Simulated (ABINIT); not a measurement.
# CaClF (Rorisite) (P4/nmm) in ABINIT: further runs

One crystal, CaClF (Rorisite), is run at these levels: LDA, PBEsol, BLYP, AM05; tasks: band structure.

Everything below comes from runs of ABINIT 10.8.3 (patched build). Logs are shortened: lines on timing, memory, paths and dates and some standing lists are left out, and cuts for length are marked. The log counts tension as positive stress, the text compression.

## Step 1: Starting point

It takes space group P4/nmm (No. 129, tetragonal). Conventional cell: a = 3.894 Å, b = 3.894 Å, c = 6.818 Å, α = 90.00°, β = 90.00°, γ = 90.00°. Ca (site symmetry 4mm) is surrounded by 4 F at 2.36 Å. Cl (site symmetry 4mm) has 5 Ca at 2.96 to 3.05 Å and 4 F at 3.12 Å and 4 Cl at 3.38 Å as nearest neighbours. F (site symmetry -4m2) has 4 Ca at 2.36 Å as nearest neighbours.

## Step 2: Band structure, LDA

run.abi reads:

```
# Datasets: ground state, then fixed potential
ndtset 2

# Pseudopotentials
pp_dirpath "./"
pseudos "Ca.GGA_PBE-JTH.xml, Cl.GGA_PBE-JTH.xml, F.GGA_PBE-JTH.xml"

# Structure
acell 3.894 3.894 6.818 Angstrom
rprim
     1.0000000000     0.0000000000     0.0000000000
     0.0000000000     1.0000000000     0.0000000000
     0.0000000000     0.0000000000     1.0000000000
ntypat 3
znucl 20 17 9
natom 6
typat 1 1 2 2 3 3
xred
     0.0000000000     0.5000000000     0.8038000000
     0.5000000000     0.0000000000     0.1962000000
     0.0000000000     0.5000000000     0.3568000000
     0.5000000000     0.0000000000     0.6432000000
     0.5000000000     0.5000000000     0.0000000000
     0.0000000000     0.0000000000     0.0000000000

# Plane-wave basis
ecut 816.341587 eV
pawecutdg 52.0

# Exchange and correlation
ixc 7

# Bands and occupations
occopt 3
tsmear 0.05 eV

# SCF cycle
nstep 100

# Output
iomode 3
prtwf 0
prteig 0
prtebands 0
enunit 1
prtden1 1
prtvha1 1
prtvclmb1 1
prtpot1 1

# Dataset 1
kptopt1 1
ngkpt1 7 7 4
nshiftk1 1
shiftk1 0.0 0.0 0.0
nband1 29
tolvrs1 1.0e-9

# Dataset 2: bands along G-X-M-G-Z-R-A-Z
iscf2 -2
getden2 1
nband2 35
nbdbuf2 4
tolwfr2 1.0e-11
kptopt2 -7
ndivsm2 8
prteig2 1
kptbounds2
     0.0000000000     0.0000000000     0.0000000000
     0.0000000000     0.5000000000     0.0000000000
     0.5000000000     0.5000000000     0.0000000000
     0.0000000000     0.0000000000     0.0000000000
     0.0000000000     0.0000000000     0.5000000000
     0.0000000000     0.5000000000     0.5000000000
     0.5000000000     0.5000000000     0.5000000000
     0.0000000000     0.0000000000     0.5000000000
```

Potentials or basis: JTH PAW PBE v2.0.

The run is started by

```
$ mpirun --bind-to none -np 4 abinit run.abi > log 2>&1
```

run.abo:

```text
.Version 10.8.3 of ABINIT
 DATASET    1 : space group P4/n m m (#129); Bravais tP (primitive tetrag.)
================================================================================
 Values of the parameters that define the memory need for DATASET  1.
     intxc =       0    ionmov =       0      iscf =      17    lmnmax =      18
     lnmax =       6     mgfft =      64  mpssoang =       3    mqgrid =    4183
     natom =       6  nloc_mem =       2    nspden =       1   nspinor =       1
    nsppol =       1      nsym =      16    n1xccc =       1    ntypat =       3
    occopt =       3   xclevel =       1
       mpw =        5498          nfft =      102400          nkpt =          30
Pmy_natom=         2
 PAW method is used; the additional fine FFT grid is defined by:
   mgfftf=        90    nfftf =    207360
================================================================================
================================================================================

 DATASET    2 : space group P4/n m m (#129); Bravais tP (primitive tetrag.)
================================================================================
 Values of the parameters that define the memory need for DATASET  2.
     intxc =       0    ionmov =       0      iscf =      -2    lmnmax =      18
     lnmax =       6     mgfft =      64  mpssoang =       3    mqgrid =    4183
     natom =       6  nloc_mem =       2    nspden =       1   nspinor =       1
    nsppol =       1      nsym =      16    n1xccc =       1    ntypat =       3
    occopt =       3   xclevel =       1
       mpw =        5504          nfft =      102400          nkpt =         105
Pmy_natom=         2
 PAW method is used; the additional fine FFT grid is defined by:
   mgfftf=        90    nfftf =    207360
================================================================================
================================================================================

--------------------------------------------------------------------------------
------------- Echo of variables that govern the present computation ------------
--------------------------------------------------------------------------------
 -outvars: echo values of preprocessed input variables --------
            acell      7.3585935343E+00  7.3585935343E+00  1.2884152726E+01 Bohr
              amu      4.00780000E+01  3.54527000E+01  1.89984032E+01
             ecut      3.00000000E+01 Hartree
           enunit           1
           getden1          0
           getden2          1
             iscf1         17
[... 1663 lines left out ...]
 cartesian coordinates (angstrom) at end:
    1      0.00000000000000     1.94700000000000     5.48030840000000
    2      1.94700000000000     0.00000000000000     1.33769160000000
    3      0.00000000000000     1.94700000000000     2.43266240000000
    4      1.94700000000000     0.00000000000000     4.38533760000000
    5      1.94700000000000     1.94700000000000     0.00000000000000
    6      0.00000000000000     0.00000000000000     0.00000000000000
 length scales=  7.358593534285  7.358593534285 12.884152726439 bohr
              =  3.894000000000  3.894000000000  6.818000000000 angstroms
 Eigenvalues (   eV  ) for nkpt= 105  k points:
 kpt#   1, nband= 35, wtk=  1.00000, kpt=  0.0000  0.0000  0.0000 (reduced coord)
 -35.11779  -35.09313  -18.94875  -18.07988  -16.36220  -16.36220  -16.31856  -16.30206
 -16.30206  -15.93781  -10.50864   -9.88127   -1.10495   -1.10495   -1.10086   -0.49093
   0.42955    0.42955    0.76639    1.34064    1.34064    2.38066    2.45118    2.45118
   7.83831    8.42615    8.80164    9.28051    9.47361    9.68752    9.85861   10.61972
  10.61982   10.79216   11.02189
 kpt#   2, nband= 35, wtk=  1.00000, kpt=  0.0000  0.0357  0.0000 (reduced coord)
 -35.11761  -35.09310  -18.94775  -18.08585  -16.36186  -16.35914  -16.31796  -16.30462
 -16.30209  -15.93572  -10.50523   -9.88087   -1.11154   -1.10123   -1.09159   -0.49146
   0.41281    0.42293    0.78203    1.32881    1.34320    2.38238    2.43060    2.44655
   7.86147    8.45901    8.80886    9.28907    9.48019    9.67604    9.85273   10.61495
  10.61704   10.69198   11.02563
 kpt#   3, nband= 35, wtk=  1.00000, kpt=  0.0000  0.0714  0.0000 (reduced coord)
 -35.11706  -35.09302  -18.94472  -18.10345  -16.36084  -16.35037  -16.31600  -16.31183
 -16.30219  -15.92994  -10.49507   -9.87981   -1.11744   -1.09009   -1.07741   -0.49333
   0.37075    0.40334    0.82029    1.29522    1.35090    2.37204    2.38663    2.43282
   7.92976    8.55441    8.82995    9.31441    9.48989    9.65413    9.83609   10.52145
[... 599 lines left out ...]
   8.44641    8.81357    9.35462    9.43894    9.52058    9.75729   10.14835   10.33411
  10.64771   10.78024   10.82983
 kpt# 104, nband= 35, wtk=  1.00000, kpt=  0.0250  0.0250  0.5000 (reduced coord)
 -35.11711  -35.09360  -18.94772  -18.08572  -16.36462  -16.35566  -16.34282  -16.30514
 -16.30449  -15.90529  -10.53741   -9.84141   -1.24211   -1.10554   -1.09770   -0.49646
   0.36786    0.38062    1.31167    1.37473    1.42924    1.78040    2.41365    2.41664
   8.39852    8.76314    9.37664    9.43252    9.51116    9.73966   10.18854   10.34001
  10.71755   10.77644   10.81002
 kpt# 105, nband= 35, wtk=  1.00000, kpt=  0.0000  0.0000  0.5000 (reduced coord)
 -35.11729  -35.09363  -18.94867  -18.07986  -16.36036  -16.36036  -16.34645  -16.30392
 -16.30392  -15.90639  -10.54136   -9.84116   -1.24310   -1.10667   -1.10667   -0.49523
   0.37913    0.37913    1.32296    1.43687    1.43687    1.71696    2.41970    2.41970
   8.38239    8.74612    9.38029    9.43405    9.50686    9.73403   10.20366   10.34193
  10.76267   10.76913   10.79992

== END DATASET(S) ==============================================================
================================================================================

 -outvars: echo values of variables after computation  --------
            acell      7.3585935343E+00  7.3585935343E+00  1.2884152726E+01 Bohr
           etotal1    -1.5373593342E+02
            fcart1    -0.0000000000E+00 -0.0000000000E+00  6.2340244860E-03
                      -0.0000000000E+00 -0.0000000000E+00 -6.2340244860E-03
                      -0.0000000000E+00 -0.0000000000E+00 -1.3284897742E-03
                      -0.0000000000E+00 -0.0000000000E+00  1.3284897742E-03
                      -0.0000000000E+00 -0.0000000000E+00 -1.2245444803E-31
                      -0.0000000000E+00 -0.0000000000E+00  1.2245444803E-31
           strten1     2.0366883771E-04  2.0366883771E-04  1.9096819575E-04
                       0.0000000000E+00  0.0000000000E+00  0.0000000000E+00
           xangst      0.0000000000E+00  1.9470000000E+00  5.4803084000E+00
                       1.9470000000E+00  0.0000000000E+00  1.3376916000E+00
                       0.0000000000E+00  1.9470000000E+00  2.4326624000E+00
                       1.9470000000E+00  0.0000000000E+00  4.3853376000E+00
                       1.9470000000E+00  1.9470000000E+00  0.0000000000E+00
                       0.0000000000E+00  0.0000000000E+00  0.0000000000E+00
             xred      0.0000000000E+00  5.0000000000E-01  8.0380000000E-01
                       5.0000000000E-01  0.0000000000E+00  1.9620000000E-01
                       0.0000000000E+00  5.0000000000E-01  3.5680000000E-01
                       5.0000000000E-01  0.0000000000E+00  6.4320000000E-01
                       5.0000000000E-01  5.0000000000E-01  0.0000000000E+00
                       0.0000000000E+00  0.0000000000E+00  0.0000000000E+00
 Calculation completed.
```

Wall time 3.6 min (4 MPI ranks of Arm Neoverse V1, shared host); peak memory 0.72 GiB.

What came out:

* Free energy: -4183.3679 eV
* Pressure: -5.9 GPa
* Largest force: 0.321 eV/Å
* Band gap on the k mesh: 5.39 eV, direct
* Band gap along the path: 5.39 eV, direct
* Valence electrons inside the program's atomic spheres: Ca 7.37; Cl 4.36; F 5.67

Forces on the atoms (eV/Å):
```
Ca   0.000  0.000  0.321
Ca   0.000  0.000 -0.321
Cl   0.000  0.000 -0.068
Cl   0.000  0.000  0.068
F    0.000  0.000  0.000
F    0.000  0.000  0.000
```

Levels at the corners of the path, in eV from the valence-band top:
| point | band 22 | band 23 | band 24 | band 25 | band 26 | band 27 |
| --- | --- | --- | --- | --- | --- | --- |
| Γ | -0.07 | 0.00 | 0.00 | 5.39 | 5.97 | 6.35 |
| X | -0.63 | -0.31 | -0.31 | 6.40 | 6.40 | 6.90 |
| M | -0.86 | -0.55 | -0.55 | 6.97 | 6.97 | 7.54 |
| Γ | -0.07 | 0.00 | 0.00 | 5.39 | 5.97 | 6.35 |
| Z | -0.73 | -0.03 | -0.03 | 5.93 | 6.29 | 6.93 |
| R | -0.60 | -0.11 | -0.11 | 6.47 | 6.47 | 7.24 |
| A | -0.75 | -0.74 | -0.74 | 7.36 | 7.36 | 7.47 |
| Z | -0.73 | -0.03 | -0.03 | 5.93 | 6.29 | 6.93 |

Caveat: the PAW data sets were made with another functional, which shifts forces and pressure a little. As with any semilocal functional, this LDA gap is likely too small.

## Step 3: Band structure, PBEsol

run.abi: that of step 2 with these lines changed.

```diff
@@ -28,5 +28,6 @@
 pawecutdg 52.0
+pawxcdev 0
 
 # Exchange and correlation
-ixc 7
+ixc -116133
```

Potentials or basis: JTH PAW PBE v2.0.

The run is started by

```
$ mpirun --bind-to none -np 4 abinit run.abi > log 2>&1
```

Wall time 3.7 min (4 MPI ranks of Arm Neoverse V1, shared host); peak memory 0.8 GiB.

Results (log left out):

```yaml
Free_energy: -4172.6408 eV
Pressure: -2.5 GPa
Largest_force: 0.160 eV/Å
Band_gap_on_the_k_mesh: 5.52 eV, direct
Band_gap_along_the_path: 5.52 eV, direct
Valence_electrons_inside_the_program's_atomic_spheres: Ca 7.38; Cl 4.37; F 5.68
```

Forces on the atoms (eV/Å):
```
Ca   0.000  0.000  0.160
Ca   0.000  0.000 -0.160
Cl   0.000  0.000 -0.023
Cl   0.000  0.000  0.023
F    0.000  0.000  0.000
F    0.000  0.000  0.000
```

Stress tensor (GPa, compression positive):
```
-2.54  0.00  0.00
 0.00 -2.54  0.00
 0.00  0.00 -2.31
```

Levels at the corners of the path, in eV from the valence-band top:
| point | band 21 | band 22 | band 23 | band 24 | band 25 | band 26 | band 27 | band 28 |
| --- | --- | --- | --- | --- | --- | --- | --- | --- |
| Γ | -1.10 | -0.05 | 0.00 | 0.00 | 5.52 | 6.16 | 6.51 | 6.97 |
| X | -0.62 | -0.62 | -0.30 | -0.30 | 6.53 | 6.53 | 7.06 | 7.06 |
| M | -0.84 | -0.84 | -0.53 | -0.53 | 7.12 | 7.12 | 7.68 | 7.68 |
| Γ | -1.10 | -0.05 | 0.00 | 0.00 | 5.52 | 6.16 | 6.51 | 6.97 |
| Z | -1.00 | -0.72 | -0.03 | -0.03 | 6.07 | 6.42 | 7.08 | 7.14 |
| R | -0.59 | -0.59 | -0.10 | -0.10 | 6.61 | 6.61 | 7.38 | 7.38 |
| A | -0.73 | -0.73 | -0.73 | -0.73 | 7.51 | 7.51 | 7.61 | 7.61 |
| Z | -1.00 | -0.72 | -0.03 | -0.03 | 6.07 | 6.42 | 7.08 | 7.14 |

Caveat: the PAW data sets were made with another functional, which shifts forces and pressure a little.

## Step 4: Band structure, BLYP

run.abi: that of step 3 with these lines changed.

```diff
@@ -31,3 +31,3 @@
 # Exchange and correlation
-ixc -116133
+ixc -106131
```

The run is started by

```
$ mpirun --bind-to none -np 4 abinit run.abi > log 2>&1
```

It took 3.6 min on 4 MPI ranks of Arm Neoverse V1, shared host; peak memory 0.8 GiB.

Results (log left out):

```
Free energy                                           : -4181.0531 eV
Pressure                                              : 3.2 GPa
Largest force                                         : 0.024 eV/Å
Band gap on the k mesh                                : 5.68 eV, direct
Band gap along the path                               : 5.68 eV, direct
Valence electrons inside the program's atomic spheres : Ca 7.39; Cl 4.41; F 5.71
```

Forces on the atoms (eV/Å):
```
Ca   0.000  0.000 -0.005
Ca   0.000  0.000  0.005
Cl   0.000  0.000  0.024
Cl   0.000  0.000 -0.024
F    0.000  0.000  0.000
F    0.000  0.000  0.000
```

Stress tensor (GPa, compression positive):
```
3.09 0.00 0.00
0.00 3.09 0.00
0.00 0.00 3.28
```

Levels at the corners of the path, in eV from the valence-band top:
| point | band 22 | band 23 | band 24 | band 25 | band 26 | band 27 |
| --- | --- | --- | --- | --- | --- | --- |
| Γ | -0.05 | 0.00 | 0.00 | 5.68 | 6.48 | 6.57 |
| X | -0.61 | -0.28 | -0.28 | 6.62 | 6.62 | 7.04 |
| M | -0.80 | -0.51 | -0.51 | 7.11 | 7.11 | 7.63 |
| Γ | -0.05 | 0.00 | 0.00 | 5.68 | 6.48 | 6.57 |
| Z | -0.65 | -0.03 | -0.03 | 6.15 | 6.58 | 7.02 |
| R | -0.58 | -0.09 | -0.09 | 6.71 | 6.71 | 7.34 |
| A | -0.71 | -0.69 | -0.69 | 7.51 | 7.51 | 7.54 |
| Z | -0.65 | -0.03 | -0.03 | 6.15 | 6.58 | 7.02 |

Caveat: the PAW data sets were made with another functional, which shifts forces and pressure a little.

## Step 5: Band structure, AM05

run.abi: that of step 4 with these lines changed.

```diff
@@ -31,3 +31,3 @@
 # Exchange and correlation
-ixc -106131
+ixc -120135
```

The run is started by

```
$ mpirun --bind-to none -np 4 abinit run.abi > log 2>&1
```

It took 3.6 min on 4 MPI ranks of Arm Neoverse V1, shared host; peak memory 0.8 GiB.

It converged, with:

* Free energy: -4167.5214 eV
* Pressure: -1.2 GPa
* Largest force: 0.141 eV/Å
* Band gap on the k mesh: 5.58 eV, direct
* Band gap along the path: 5.58 eV, direct
* Valence electrons inside the program's atomic spheres: Ca 7.39; Cl 4.37; F 5.68

Forces on the atoms (eV/Å):
```
Ca   0.000  0.000  0.141
Ca   0.000  0.000 -0.141
Cl   0.000  0.000 -0.021
Cl   0.000  0.000  0.021
F    0.000  0.000  0.000
F    0.000  0.000  0.000
```

Stress tensor (GPa, compression positive):
```
-1.30  0.00  0.00
 0.00 -1.30  0.00
 0.00  0.00 -1.03
```

Levels at the corners of the path, in eV from the valence-band top:
| point | band 22 | band 23 | band 24 | band 25 | band 26 | band 27 |
| --- | --- | --- | --- | --- | --- | --- |
| Γ | -0.05 | 0.00 | 0.00 | 5.58 | 6.31 | 6.55 |
| X | -0.61 | -0.30 | -0.30 | 6.57 | 6.57 | 7.07 |
| M | -0.83 | -0.53 | -0.53 | 7.14 | 7.14 | 7.68 |
| Γ | -0.05 | 0.00 | 0.00 | 5.58 | 6.31 | 6.55 |
| Z | -0.69 | -0.03 | -0.03 | 6.10 | 6.47 | 7.06 |
| R | -0.59 | -0.09 | -0.09 | 6.65 | 6.65 | 7.38 |
| A | -0.72 | -0.72 | -0.72 | 7.52 | 7.52 | 7.60 |
| Z | -0.69 | -0.03 | -0.03 | 6.10 | 6.47 | 7.06 |

Caveat: the PAW data sets were made with another functional, which shifts forces and pressure a little.

## Step 6: Overview

| level | gap on the mesh (eV) | pressure (GPa) | largest force (eV/Å) |
| --- | --- | --- | --- |
| LDA | 5.39 | -5.9 | 0.32 |
| PBEsol | 5.52 | -2.5 | 0.16 |
| BLYP | 5.68 | 3.2 | 0.02 |
| AM05 | 5.58 | -1.2 | 0.14 |

Alike in all rows: task band structure; potentials or basis JTH PAW PBE v2.0; no spin polarisation; cell as given; k mesh 7 × 7 × 4; cutoff (eV) 816; smearing fermi-dirac 0.05 eV.

On the cell as given the gap runs from 5.39 eV (LDA) to 5.68 eV (BLYP). The pressure there spans -5.9 GPa (LDA) to 3.2 GPa (BLYP); a positive pressure means that this level wants a larger cell, a negative one a smaller.

Caveats: the PAW data sets were made with another functional, which shifts forces and pressure a little.

Absolute energies hang on the potentials; compare differences alone.
